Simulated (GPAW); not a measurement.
# AlP (F-43m) in GPAW: single point with PBE

Aim: the single point of AlP with PBE.

All numbers are computed with GPAW 26.7.0; they aren't measurements. Logs are shortened: lines on timing, memory, paths and dates and some standing lists are left out, and cuts for length are marked. The log counts tension as positive stress, the text compression.

## (1) Starting point

It takes space group F-43m (No. 216, cubic). The conventional cell has a = 5.451 Å, b = 5.451 Å, c = 5.451 Å, α = 90.00°, β = 90.00°, γ = 90.00°. P (site symmetry -43m) is surrounded by 4 Al at 2.36 Å. Around Al (site symmetry -43m) lie 4 P at 2.36 Å.

## (2) Single point, PBE

Contents of run.py:

```python
from ase.dft.bandgap import bandgap
from ase.io import read, write
from ase.units import GPa
from gpaw import GPAW, PW

atoms = read('POSCAR')

calc = GPAW(mode=PW(450),
            xc='PBE',
            kpts={'size': (7, 7, 7), 'gamma': True},
            occupations={'name': 'fermi-dirac', 'width': 0.05},
            nbands=11,
            maxiter=120,
            txt='gpaw.txt')
atoms.calc = calc
energy = atoms.get_potential_energy()
forces = atoms.get_forces()
stress = atoms.get_stress()
calc.write('gs.gpw')
write('result.traj', atoms)
print(f'Energy: {energy:.6f} eV')
print('Forces (eV/A):')
print(forces.round(4))
print('Stress (GPa):', (stress / GPa).round(3))
print('Fermi level:', round(calc.get_fermi_level(), 4), 'eV')
print(f'Gap: {bandgap(calc)[0]:.4f} eV, direct: {bandgap(calc, direct=True)[0]:.4f} eV')
```

Contents of POSCAR:

```
AlP
1.0
    0.0000000000      2.7255000000      2.7255000000
    2.7255000000      0.0000000000      2.7255000000
    2.7255000000      2.7255000000      0.0000000000
P Al
1 1
Direct
    0.7500000000      0.7500000000      0.7500000000
    0.0000000000      0.0000000000      0.0000000000
```

Potentials or basis: GPAW PAW data sets (gpaw-data 1.2.1), pw.

Run with:

```
> OMP_NUM_THREADS=1 python run.py
```

gpaw.txt:

```text
__  _  _
 | _ |_)|_||  |
 |__||  | ||/\| - 26.7.0

Input parameters:
  mode=PW(ecut=450.00000000000006),
  kpts=MonkhorstPack(size=(7, 7, 7), gamma=True),
  maxiter=120,
  nbands=11,
  occupations=Occupations(name='fermi-dirac', width=0.05),
  xc=XC(name='PBE')

Diagonalizing LCAO Hamiltonian
Converting LCAO to pw mode

                    P

       Al

Atoms  # Å, Bohr magnetons
|   | symbol |        x |        y |        z |    initial magnetic moments |
|---|--------|----------|----------|----------|-----------------------------|
| 0 |      P | 4.088250 | 4.088250 | 4.088250 | ( 0.0000,  0.0000,  0.0000) |
| 1 |     Al | 0.000000 | 0.000000 | 0.000000 | ( 0.0000,  0.0000,  0.0000) |

Unit cell  # Å
| periodic |        x |        y |        z |  lengths |    angles |
|----------|----------|----------|----------|----------|-----------|
|      yes | 0.000000 | 2.725500 | 2.725500 | 3.854439 | 60.000000 |
|      yes | 2.725500 | 0.000000 | 2.725500 | 3.854439 | 60.000000 |
|      yes | 2.725500 | 2.725500 | 0.000000 | 3.854439 | 60.000000 |

Number of symmetries: 24
Symmetry operations  # r_c * U_cc + t_c -> r_c
|    | kind |            matrix            |
|----|------|------------------------------|
|  0 |  E   |  1, 0, 0,  0, 1, 0,  0, 0, 1 |
|  1 |  σ   |  1, 0, 0,  0, 0, 1,  0, 1, 0 |
|  2 |  σ   |  1, 0,-1,  0, 1,-1,  0, 0,-1 |
|  3 |  C3  |  1, 0,-1,  0, 0,-1,  0, 1,-1 |
|  4 |  C3  |  1,-1, 0,  0,-1, 1,  0,-1, 0 |
|  5 |  σ   |  1,-1, 0,  0,-1, 0,  0,-1, 1 |
|  6 |  σ   |  0, 1, 0,  1, 0, 0,  0, 0, 1 |
|  7 |  C3  |  0, 1, 0,  0, 0, 1,  1, 0, 0 |
|  8 |  C2  |  0, 1,-1,  1, 0,-1,  0, 0,-1 |
|  9 |  S4  |  0, 1,-1,  0, 0,-1,  1, 0,-1 |
| 10 |  C3  |  0, 0, 1,  1, 0, 0,  0, 1, 0 |
| 11 |  σ   |  0, 0, 1,  0, 1, 0,  1, 0, 0 |
| 12 |  S4  |  0, 0,-1,  1, 0,-1,  0, 1,-1 |
| 13 |  C3  |  0, 0,-1,  0, 1,-1,  1, 0,-1 |
| 14 |  S4  |  0,-1, 1,  1,-1, 0,  0,-1, 0 |
| 15 |  C2  |  0,-1, 1,  0,-1, 0,  1,-1, 0 |
| 16 |  C3  |  0,-1, 0,  1,-1, 0,  0,-1, 1 |
| 17 |  S4  |  0,-1, 0,  0,-1, 1,  1,-1, 0 |
| 18 |  S4  | -1, 1, 0, -1, 0, 1, -1, 0, 0 |
| 19 |  C3  | -1, 1, 0, -1, 0, 0, -1, 0, 1 |
| 20 |  C3  | -1, 0, 1, -1, 1, 0, -1, 0, 0 |
| 21 |  S4  | -1, 0, 1, -1, 0, 0, -1, 1, 0 |
| 22 |  σ   | -1, 0, 0, -1, 1, 0, -1, 0, 1 |
| 23 |  C2  | -1, 0, 0, -1, 0, 1, -1, 1, 0 |

BZ-sampling:
  Number of BZ points: 343
  Number of IBZ points: 20

  Monkhorst-Pack size: [7, 7, 7]
  Monkhorst-Pack shift: [0, 0, 0]

K-points  # in reciprocal-cell coordinates
|     |                                coordinates |     weight |
|-----|--------------------------------------------|------------|
|   0 | (  0.00000000,   0.00000000,   0.00000000) | 0.00291545 |
|   1 | (  0.14285714,   0.14285714,   0.00000000) | 0.01749271 |
|   2 | (  0.14285714,   0.14285714,   0.14285714) | 0.02332362 |
|   3 | (  0.28571429,   0.14285714,   0.14285714) | 0.03498542 |
|   4 | (  0.28571429,   0.28571429,   0.00000000) | 0.01749271 |
|   5 | (  0.28571429,   0.28571429,   0.14285714) | 0.06997085 |
|   6 | (  0.28571429,   0.28571429,   0.28571429) | 0.02332362 |
|   7 | (  0.42857143,  -0.28571429,  -0.28571429) | 0.03498542 |
|   8 | (  0.42857143,   0.28571429,  -0.42857143) | 0.13994169 |
|   9 | (  0.42857143,   0.28571429,  -0.28571429) | 0.06997085 |
| ... |                                            |            |
|  19 | (  0.42857143,   0.42857143,   0.42857143) | 0.02332362 |

Plane wave coefficients: 893
Cutoff: 450.00000000000006 eV

Spin-components: 1 (collinear spins)
Bands:           11
Projectors:      10
Spin-degeneracy: 2
Datatype:        complex128

Parallelization:
  kpt:    1
  domain: 1
  band:   1

Density:
  Valence electrons: 8.0
  Components: 1
  Grid points: [20 20 20]
  Charge: 0.0  # |e|

Potential:
  Grid points: [20 20 20]

species:
  P:
    name:    Phosphorus
    Z:       15.0
    valence: 5
    core:    10
    charge:  0.0  # [|e|]
    compensation charges:
      type: gauss
      rc: 0.30  # [Å]
      lmax: 2
    cutoffs:
      filter: 1.69  # [Å]
      core: 1.81  # [Å]
    projectors
    | kind |    occ | energy [eV] | rcut [Å] |
    |------|--------|-------------|----------|
    |   3s |  2.000 |     -13.968 |    0.953 |
    |   3p |  3.000 |      -5.506 |    0.953 |
    |    s |        |      13.244 |    0.953 |
    |    p |        |      21.705 |    0.953 |
    |    d |        |       0.000 |    0.953 |

    Using partial waves for P as LCAO basis

  Al:
    name:    Aluminium
    Z:       13.0
    valence: 3
    core:    10
    charge:  0.0  # [|e|]
    compensation charges:
      type: gauss
      rc: 0.34  # [Å]
      lmax: 2
    cutoffs:
      filter: 1.91  # [Å]
      core: 2.36  # [Å]
    projectors
    | kind |    occ | energy [eV] | rcut [Å] |
    |------|--------|-------------|----------|
    |   3s |  2.000 |      -7.753 |    1.085 |
    |   3p |  1.000 |      -2.712 |    1.085 |
    |    s |        |      19.459 |    1.085 |
    |    p |        |      24.499 |    1.085 |
    |    d |        |       0.000 |    1.085 |

    Using partial waves for Al as LCAO basis

Reference energy: -15906.336924  # eV

eigensolver:
  PPCG
  Converge bands: occupied
  niter=2

density mixing:
  MSR1-Mixer
  Pratt-step length: 0.05
  Maximum mixing coefficient: 0.75
  Old densities: 10
  SVD Regularization: 0.005
  Good broyden scale: 1.0
  Trust region scale: 1.0
  Backstep threshold: 4.0
  History deletion threshold: 6.0
  Fourier metric: weight=20.0, sigma=0.015

occupation numbers:
  Fermi-Dirac:
    width: 0.0500  # eV

poisson solver:
  ecut: 3600.0000000000005  # eV

xc functional:
  name: PBE with 2 nearest neighbor stencil

convergence criteria:
- Maximum [total energy] change in last 3 cyles: 0.0005 eV / valence electron
- Maximum integral of absolute [dens]ity change: 0.0001 electrons / valence electron
- Maximum integral of absolute [eigenst]ate change: 4e-08 eV^2 / valence electron
maximum number of iterations: 120

SCF iterations
|iter     | |      energy | eigst |  dens |
|---------|-|-------------|-------|-------|
|iter:   1| |  -10.565365 | -0.23 |       |
|iter:   2| |  -10.518973 | -2.33 | -0.78 |
|iter:   3| |  -10.320684 | -1.76 | -0.81 |
|iter:   4| |  -10.322544 | -3.27 | -1.48 |
|iter:   5| |  -10.322904c| -4.37 | -2.04 |
|iter:   6| |  -10.322941c| -5.85 | -2.76 |
|iter:   7| |  -10.322942c| -7.44c| -3.69 |
|iter:   8| |  -10.322942c| -8.64c| -4.20c|

Converged in 8 steps
Energy contributions relative to reference atoms: (reference = -15906.336924)

Energy contributions:
  Kinetic:          15.298300
  Coulomb:         -13.376837
  Zero:             -0.021883
  External:          0.000000
  Xc:              -12.222522
  Entropy:          -0.000000
  Spinorbit:         0.000000
  ----------------------------
  Free energy:     -10.322942
  Extrapolated:    -10.322942

dipole moment: (-6.402232, -6.402232, -6.402232)  # |e|*Ang

Fermi level: 5.133
Eigenvalues  # (at kpt = [0.000, 0.000, 0.000])
| band index |      eig [eV] | occ [0-2] |
|------------|---------------|-----------|
|          0 |        -7.238 |     2.000 |
|          1 |         4.298 |     2.000 |
|          2 |         4.298 |     2.000 |
|          3 |         4.298 |     2.000 |
|          4 |         7.641 |     0.000 |
|          5 |         8.862 |     0.000 |
|          6 |         8.862 |     0.000 |
|          7 |         8.862 |     0.000 |
|          8 |        13.110 |     0.000 |
|          9 |        13.110 |     0.000 |
|         10 |        14.650 |     0.000 |

Gap: 1.696 eV
Transition (v -> c):
  (s=0, k=0, n=3, [0.00, 0.00, 0.00]) -> (s=0, k=16, n=4, [0.43, 0.43, 0.00])
Direct/indirect transitions are different
Direct gap: 3.343 eV
Transition at: (s=0, k=0, n=3, [0.00, 0.00, 0.00])

Forces  # eV/Ang
|        x |        y |        z |
|----------|----------|----------|
| -0.00000 | -0.00000 | -0.00000 |  # P    0
|  0.00000 | -0.00000 | -0.00000 |  # Al   1

Stress tensor  # eV/Ang^3
|         x |         y |         z |
|-----------|-----------|-----------|
| -0.018555 |  0.000000 | -0.000000 |
|  0.000000 | -0.018555 |  0.000000 |
| -0.000000 |  0.000000 | -0.018555 |

# Writing to gs.gpw (mode='')
```

It took 4.3 s on 1 thread of Arm Neoverse V1, shared host; peak memory 0.13 GiB.

What came out:

```yaml
Free_energy: -10.3229 eV
Pressure: 3.0 GPa
Band_gap_on_the_k_mesh: 1.70 eV, indirect (least direct gap 3.34 eV)
```

Caveat: the cutoff is short for stress and forces, so pressures can be off by a GPa or more; an odd mesh through Γ misses points on the zone boundary, where band edges often lie.

## (3) How close it comes

Step 2. The gap isn't set beside the deposited one, since this odd mesh misses points on the zone boundary.
